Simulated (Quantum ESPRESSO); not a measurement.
TiAu, 2 atoms in the cell. The structure is hexagonal, space group P-6m2 (No. 187). The conventional cell has a = 2.986 Å, b = 2.986 Å, c = 4.554 Å, α = 90.00°, β = 90.00°, γ = 120.00°. Au (site symmetry -6m2) is surrounded by 6 Ti at 2.86 Å and 6 Au at 2.99 Å. Around Ti (site symmetry -6m2) lie 6 Au at 2.86 Å and 6 Ti at 2.99 Å. Measurements of this composition are mostly on another form, of space group No. 51.

```yaml
Program: Quantum ESPRESSO 7.5
Task: single point
Functional: PBE
Potentials_or_basis: SSSP 1.3 efficiency PBE
Cutoff: 816 eV
Density_cutoff: 5987 eV
k_mesh: 10 × 10 × 6
Occupations: fermi-dirac, width 0.05 eV
Spin: no spin polarisation
Mixing_beta: 0.5
Most_SCF_iterations: 120
SCF_threshold: 4e-10 Ry
```

Potentials or basis: SSSP 1.3 efficiency PBE.

The run is started by

```bash
$ OMP_NUM_THREADS=1 pw.x -in pw.in > pw.out
$ OMP_NUM_THREADS=1 pp.x -in pp_density.in > pp_density.out
$ OMP_NUM_THREADS=1 pp.x -in pp_potential.in > pp_potential.out
```

Hardware: 1 thread of Arm Neoverse V2 (shared host).

Estimate the wall time of this run.

It took 63 s on 1 thread of Arm Neoverse V2, with other jobs on the host, peak memory 0.22 GiB. Counts: scf iterations 18, k pools 1, bands 23, k points 56, g dense 37023.
